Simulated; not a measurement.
# BP: the change of force along direction with displacement

All atoms of one element of a crystal moved along a line, all else fixed, by plane-wave density functional theory with PAW datasets, free energies less that of the undisturbed cell, pressure positive in compression; scalar-relativistic. The results are calculated, by an electronic-structure code.

The cell before atoms are moved (space group P6_3mc, No. 186):
```
cell vectors (Å)
   3.1883     0.0000     0.0000
  -1.5942     2.7612     0.0000
   0.0000     0.0000     5.2901
atoms (fractions of the cell vectors)
B   0.66670  0.33330  0.50040
B   0.33330  0.66670  0.00040
P   0.66670  0.33330  0.87460
P   0.33330  0.66670  0.37460
```

Settings of every row: functional PBE; dispersion none; spin none; wave cutoff 420 eV; k mesh 12x12x6; occupations gaussian; smearing width 0.05 eV; k shift 0x0x0; start as given; moved element P; direction 0, 0, 1 Cartesian unit vector.

Limits: gap closes along the scan on a mesh chosen for the insulator; reference crystal is not relaxed; the cell comes from a prototype or a list of computed structures and needn't be the stable phase.

| row | displacement (Å) | force along direction (eV/Å summed over the moved atoms) | energy change (eV a cell) | pressure (GPa) |
| --- | --- | --- | --- | --- |
| 1 | -0.5 | 38.21 | 7.4148 | 40.738 |
| 2 | -0.375 | 22.98 | 3.6614 | 18.944 |
| 3 | -0.25 | 12.87 | 1.4619 | 7.506 |
| 4 | -0.125 | ? | ? | ? |
| 5 | 0 | -0.01 | 0 | 1.667 |
| 6 | 0.125 | -3.72 | 0.2525 | 3.247 |
| 7 | 0.25 | -5.36 | 0.8432 | 6.057 |
| 8 | 0.375 | -5.52 | 1.5375 | 9.25 |
| 9 | 0.4375 | -5.00 | 1.8659 | 10.688 |
| 10 | 0.5 | -4.14 | 2.155 | 11.904 |

Question: what force along direction should row 4 give?

Worked fit of force along direction. Take t = displacement, in Å. The shown rows have t = -0.5, -0.375, -0.25, 0, 0.125, 0.25, 0.375, 0.4375, 0.5. Least squares give force along direction = −0.288 − 40.171 × t + 67.816 × t² eV/Å summed over the moved atoms; a straight line predicts inner rows, each left out in turn, worse (root mean square 5.7 against 1 eV/Å summed over the moved atoms). The rows lie off it by 1.46, -1.33, -1.12, 0.28, 0.53, 0.73, 0.30, -0.12, -0.72 (root mean square 0.86 eV/Å summed over the moved atoms). The withheld row has t = -0.125, so the fit gives −0.288 − 40.171 × (-0.125) + 67.816 × (-0.125)² = 5.79 eV/Å summed over the moved atoms.

The calculation gave 5.57 eV/Å summed over the moved atoms. The fit lies 0.22 eV/Å summed over the moved atoms (3.9 % of the value, 0.5 % of the column's range) above it; its largest miss of a shown row is 1.46 eV/Å summed over the moved atoms.

The other values of row 4: energy change 0.3287 eV a cell; pressure 2.674 GPa.
